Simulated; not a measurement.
## Si2NiP3: generalised stacking fault

All numbers below come from an electronic-structure code, DFT PBE, scalar-relativistic, plane waves, PAW. Settings: plane waves to 420 eV, k-mesh 9×13×5 (Γ-centred), Gaussian smearing 0.15 eV. No spin polarisation. A magnetic state may lie lower. Energies are free energies at this smearing, counted from the undisturbed cell; pressure is positive in compression.

The undisturbed cell (relaxed at this level; it needn't be the usual structure):

```
CELL_PARAMETERS angstrom
0.00000 0.00000 -5.32031
-3.53748 0.00000 0.00000
0.00000 11.15500 0.00000
ATOMIC_POSITIONS crystal
Si 0.75716 0.00000 0.58504
Si 0.25716 0.50000 0.08504
Si 0.25716 0.50000 0.41496
Si 0.75716 0.00000 0.91496
Ni 0.24712 0.50000 0.75000
Ni 0.74712 0.00000 0.25000
P 0.00602 0.00000 0.75000
P 0.50602 0.50000 0.25000
P 0.48797 0.50000 0.58828
P 0.98797 0.00000 0.08828
P 0.48797 0.50000 0.91172
P 0.98797 0.00000 0.41172
```

The cut lies on the cell's a–b face, a (0 1 0) plane (indices in the standard cell, whose axes needn't be the Cartesian ones shown) of area 18.82 Å², between layers 1.90 Å apart. Vector c is tilted by f times 1·a + 0·b (length 5.320 Å) with the atoms' Cartesian places fixed: one unrelaxed fault a cell. The cell is metallic on the mesh throughout.

| f | γ (mJ/m²) |
| --- | --- |
| 0.0000 | 0 |
| 0.1000 | 740 |
| 0.2000 | 2245 |
| 0.3000 | 3038 |
| 0.4000 | 3027 |

(1) Predict the shear traction, the slope of γ along the slip (GPa) at each point.

## Answers

(1)
```
     f shear traction, the slope of γ along the slip (GPa)
0.0000                                                  0.0
0.1000                                                 25.6
0.2000                                                 25.0
0.3000                                                  4.9
0.4000                                                 -1.9
```

Cost: 5 runs of about 28 core-minutes in all, on Arm Neoverse N1 (shared hosts).